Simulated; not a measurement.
# Stress against strain in KI

```
CELL_PARAMETERS angstrom
0.00000 3.52455 3.52455
3.52455 0.00000 3.52455
3.52455 3.52455 0.00000
ATOMIC_POSITIONS crystal
K 0.00000 0.00000 0.00000
I 0.50000 0.50000 0.50000
```

Atoms are numbered in the order listed.

The cell is COD entry 9009735, as deposited and not checked against the literature; nothing was relaxed.

Spin–orbit coupling is left out, though it moves levels of the heavy atoms by tenths of an eV or more.

The calculation used DFT, PBEsol, all-electron LAPW, scalar-relativistic.

Settings: a Γ-centred 8×8×8 k mesh, Fermi–Dirac smearing of 0.01 eV, basis error target 1 meV/atom, no spin polarisation.

The strain is applied along the Cartesian axes of the cell as listed (the other components stay zero). Fractional coordinates are held (clamped ions).

σ is the change of stress from the unstrained cell, whose pressure is -0.21 GPa (positive in compression); in σ tension is positive, so slopes are stress–strain coefficients at that pressure.

Only quantities that a quadratic follows smoothly over the whole series are listed; rougher ones are left out.

| εxx = εyy | σzz (GPa) | σxx (GPa) |
| --- | --- | --- |
| -0.0200 | -0.13 | -0.71 |
| -0.0100 | -0.07 | -0.33 |
| 0.0000 | 0.00 | 0.00 |
| 0.0200 | 0.13 | 0.52 |

Fit the series and read off the stiffness at zero strain.

Least-squares fits y = p0 + p1 x + p2 x² to the rows give σzz (GPa): p1 = 6.54, p2 = 4.5; σxx (GPa): p1 = 30.7, p2 = -240. So 2 C12 = 7 GPa and C11 + C12 = 31 GPa.

One run, at εxx = εyy = 0.0100, is withheld. Predict its row.

The fits give 0.06, 0.28; the run gave 0.06, 0.28.

Timing: 5 timed runs behind this (inputs of 2 atoms) took 9 to 16 s of wall time each (median 9.3 s), on one thread of Arm Neoverse V1 or Intel Xeon Platinum 8375C (Ice Lake). Launch command: `dft run input.yaml --threads 1 --pin off --max-ram 3072MiB --backend cpu --events-out ev --progress --plain --runs-dir out`. The hosts were shared with other jobs. The program was a development build.
